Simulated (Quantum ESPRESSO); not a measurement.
# TmSb: equation of state with LDA

Crystal: TmSb.

```
Tm Sb
1.0
     0.00000    3.05270    3.05270
     3.05270    0.00000    3.05270
     3.05270    3.05270    0.00000
Tm Sb
1 1
Direct
  0.50000 0.50000 0.50000
  0.00000 0.00000 0.00000
```

* Program: Quantum ESPRESSO 7.5
* Task: equation of state
* Functional: LDA
* Potentials or basis: SSSP 1.3 efficiency PBE
* Cutoff: 748 eV
* Density cutoff: 5987 eV
* k mesh: 8 × 8 × 8
* Occupations: fermi-dirac, width 0.05 eV
* Spin: collinear spin, ferromagnetic start
* Starting moments: [2.0, 0.0] μB
* Form of the LDA correlation: PZ81
* Mixing beta: 0.3
* Most SCF iterations: 120
* SCF threshold: 4e-10 Ry

The equilibrium volume is 27.40 Å³/atom, the bulk modulus is 57 GPa and the pressure derivative of the bulk modulus is 4.3.

Energy against volume, from the lowest point:
```tsv
volume (Å³/atom)	energy (meV/atom)
26.741	2.92
27.310	0.00
27.879	1.39
28.448	6.65
29.017	15.31
29.586	27.08
30.155	41.65
```

All runs of the series together: 38 min on 1 thread of Intel(R) Xeon(R) Platinum 8488C (Sapphire Rapids), with other jobs on the host.

Caveat: the potentials were made for another functional, which shifts forces and pressure; the magnetic or orbital state may not be the lowest; without U or exact exchange the f levels are misplaced, which can close gaps and shift moments and volumes. LDA usually gives volumes a few per cent too small.
